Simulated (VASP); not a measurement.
Input of a VASP 6.6.1 run:

File INCAR:

```
ALGO = Normal
EDIFF = 1E-7
ENCUT = 520
GGA = PE
ISIF = 2
ISMEAR = 0
ISPIN = 2
LASPH = True
LCHARG = False
LMAXMIX = 4
LORBIT = 11
LREAL = False
LWAVE = False
MAGMOM = 4 -4 0 0 0 0 0 0
NBANDS = 35
NELM = 150
PREC = Accurate
SIGMA = 0.05
```

Contents of KPOINTS:

```
k-points
0
Gamma
  7 5 4
```

File POSCAR:

```
FeHO2
1.0
    2.9940000000      0.0000000000      0.0000000000
    0.0000000000      4.4320000000      0.0000000000
    0.0000000000      0.0000000000      4.9370000000
Fe O H
2 4 2
Direct
    0.0000000000      0.7100000000      0.0000000000
    0.5000000000      0.2900000000      0.5000000000
    0.0000000000      0.5250000000      0.6500000000
    0.5000000000      0.4750000000      0.1500000000
    0.0000000000      0.9930000000      0.3520000000
    0.5000000000      0.0070000000      0.8520000000
    0.0000000000      0.7800000000      0.4710000000
    0.5000000000      0.2200000000      0.9710000000
```

Potentials or basis: VASP PAW PBE potentials, release 64 (Fe, O, H).

The run is started by

```bash
$ cat potpaw_PBE.64/Fe/POTCAR potpaw_PBE.64/O/POTCAR potpaw_PBE.64/H/POTCAR > POTCAR
$ mpirun -np 1 vasp_std > vasp.out
```

Estimate the site moments.

Fe +3.64, -3.64; O -0.07, +0.07, -0.08, +0.08; H -0.00, +0.00 μB.

Estimate the largest force.

1.809 eV/Å.

Predict the band gap on the k mesh.

0.17 eV, indirect (least direct gap 0.23 eV).

Predict the net moment.

0.00 μB per cell.

Forces on the atoms (eV/Å):
```
Fe   0.000  1.463 -0.228
Fe   0.000 -1.463 -0.228
O    0.000 -0.230 -0.031
O    0.000  0.230 -0.031
O    0.000 -1.333  0.472
O    0.000  1.333  0.472
H    0.000  1.796 -0.214
H    0.000 -1.796 -0.214
```

Caveat: an odd mesh through Γ misses points on the zone boundary, where band edges often lie; forces of over 1 eV/Å show positions far from the minimum, so gaps and moduli don't describe the material at rest.

Time and hardware: the PBE single point behind this (8 atoms in its input) took 2.3 min of wall time on one MPI rank of Intel Xeon Platinum 8488C (Sapphire Rapids). The host was shared with other jobs.
